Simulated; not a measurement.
**How much do the gradients of Ta3N5 depend on the method?**

Cell: a measured structure from the Crystallography Open Database (COD), ions relaxed with PBE at fixed cell.

```cif
data_Ta3N5
_symmetry_space_group_name_H-M 'Cmcm'
_symmetry_Int_Tables_number 63
_cell_length_a 3.8862
_cell_length_b 10.2118
_cell_length_c 10.2624
_cell_angle_alpha 90.000
_cell_angle_beta 90.000
_cell_angle_gamma 90.000
loop_
_atom_site_label
_atom_site_type_symbol
_atom_site_symmetry_multiplicity
_atom_site_Wyckoff_symbol
_atom_site_fract_x
_atom_site_fract_y
_atom_site_fract_z
Ta1 Ta 4 c 0.5000 0.6983 0.2500
Ta3 Ta 8 f 0.5000 0.6337 0.5597
N7 N 4 c 0.5000 0.2637 0.2500
N9 N 8 f 0.5000 0.5470 0.1200
N13 N 8 f 0.5000 0.8095 0.0734
```

One atom of each set is listed; the run and its k-mesh use a cell of 16 atoms with edges of 5.46, 5.46, 10.26 Å.

First run. The numbers come from a DFT calculation (PBE, plane waves and PAW, scalar-relativistic, 420 eV cutoff, Γ-centred 8×8×3 k-points, Fermi–Dirac smearing 0.02 eV).

```tsv
site	V_zz (10²¹ V/m²)	η
Ta1	-9.51	0.00
Ta3	10.44	0.60
N7	0.81	0.13
N9	-2.41	0.79
N13	0.69	0.04
```

Second run. The same atoms and settings, except that spin–orbit coupling is included (fully relativistic PAW files).

(1) What does the second run give?

Results:

(1) 

```csv
site,V_zz,η,change of V_zz
Ta1,-9.35,0.01,+0.16
Ta3,10.54,0.61,+0.10
N7,0.81,0.15,0.00
N9,-2.40,0.79,+0.01
N13,0.68,0.02,-0.01
```

The largest change of V_zz is on Ta1, from -9.51 to -9.35. In per cent, |V_zz| changes by -2 to +1 on Ta, -1 to 0 on N (all sites that start above 0.5).

With these PAW files V_zz is typically within 2 to 3 % of all-electron values, but misses above 10 % occur on Ta.
For the first run: At this cell the PBE pressure is 5 GPa, so with PBE the cell would grow if it were relaxed.
For the second run: At this cell the principal stresses reach 5 GPa in size with PBE, which can matter for small gradients.

Cost: of two timed runs behind this (inputs of 16 atoms), the shorter needed 38 s of wall time and the longer 2.9 min, on 4 threads of Arm Neoverse V2. Launch command: `dft run input.yaml --threads 4 --pin off --max-ram 8192MiB --backend cpu --events-out ev --progress --plain --runs-dir out`. The hosts were shared, so the times are rough. The program was a development build.
